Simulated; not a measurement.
AlCu:

```
CELL_PARAMETERS angstrom
2.99751 0.00000 0.00000
0.00000 2.99751 0.00000
0.00000 0.00000 2.99751
ATOMIC_POSITIONS crystal
Cu 0.50000 0.50000 0.50000
Al 0.00000 0.00000 0.00000
```

The cell comes from a database or a generator and needn't be the stable form of this composition.

Base run:

* Program: an electronic-structure code
* Functional: PBEsol
* Potentials or basis: all-electron LAPW, scalar-relativistic
* Cutoff: 233 eV (chosen from the basis error)
* Basis error allowed: 0.001 eV/atom
* k mesh: 9 × 9 × 9
* Occupations: fermi-dirac, width 0.05 eV
* Spin: no spin polarisation

Its results: pressure -4.7 GPa.

Question: The run is repeated on the same cell with these changes: functional from PBEsol to PBE. What comes out?

Answer: Pressure -0.4 GPa.

PBE binds less tightly than PBEsol, so the same cell stands under more pressure.

Wall time of the runs with 2 atoms in the input: PBE band structure, 11 s; PBEsol band structure, 11 s. They ran on one thread of Intel Xeon at 2.7 GHz. Each time covers all that its run computed. The hosts were shared, so the times are rough. The program was a development build.
